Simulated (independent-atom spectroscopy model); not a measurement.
## NaMgAs: electron backscattering and penetration

Material: NaMgAs, density 2.909 g/cm³ (from a cell in the Crystallography Open Database). Monte Carlo simulation with 6000 electron tracks, free-atom Dirac elastic cross sections and the Joy-Luo stopping power; no straggling, secondaries or channelling.

Beam tilt 30° from the normal.

```tsv
beam (keV)	backscatter coefficient	mean exit energy / beam energy	depth holding 99 % of tracks (nm)	median deposition depth (nm)	radius holding 90 % of exits (nm)
5	0.30	0.68	310	95	190
15	0.30	0.69	1900	590	1100
50	0.30	0.67	15000	4500	9100
```

Run: 1.9 s of CPU time on 1 thread of Intel(R) Xeon(R) Processor @ 2.60GHz (shared host), peak memory 0.87 GiB.
